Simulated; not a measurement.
**BeSO4, a database entry at a rescaled volume**

```
S Be O
1.0
     0.00000    4.52513    0.00000
     4.52513    0.00000    0.00000
     2.26257    2.26257   -3.47699
S Be O
1 1 4
Direct
  0.00000 0.00000 0.00000
  0.75000 0.25000 0.50000
  0.36400 0.00200 0.74000
  0.99800 0.10400 0.26000
  0.89600 0.25800 0.74000
  0.74200 0.63600 0.26000
```

Single point with PBE, no spin polarisation. Cutoff 420 eV, PAW datasets, 7×7×7 Γ-centred k mesh, fermi-dirac filling (width 0.1334 eV).

**Question.** Which atom feels the largest force, and which way?

**Answer.** The largest is on O3 (and as large on other atoms): 2.12 eV/Å, components (-0.11, -1.19, -1.76). It makes 30° with the line to a nearest neighbour, S1 at 1.51 Å, pointing towards it.

**Question.** What is the band gap?

**Answer.** The gap is 6.69 eV, indirect (the least direct gap found is 6.85 eV). A semilocal functional usually gives too small a gap.

**Question.** How is the charge shared?

**Answer.** Bader charges in e: Be +1.75, S +3.83, O -1.39. In the mean S gives up most and O takes most.

**Question.** What is the character of the valence top and the conduction bottom?

**Answer.** Within 0.7 eV of the edges, the states project mainly on O p (98 %) below the gap and on Be s (29 %), S s (25 %) and O s (20 %) above it.

**Question.** Is the cell too large or too small?

**Answer.** The pressure is 0.6 GPa (compression positive), so with the atoms held at these fractions the cell would first expand; the forces are large, so a full relaxation may end otherwise. The principal stresses -3.5, 2.7, 2.7 GPa differ, so its shape would change too.

Origin: a database entry at a rescaled volume. Caveats: forces this large suggest misplaced atoms in the database entry; atoms or cell far from equilibrium.

The run behind this (6 atoms in its input) took 76 s on one thread (processor not recorded). The program was a development build.
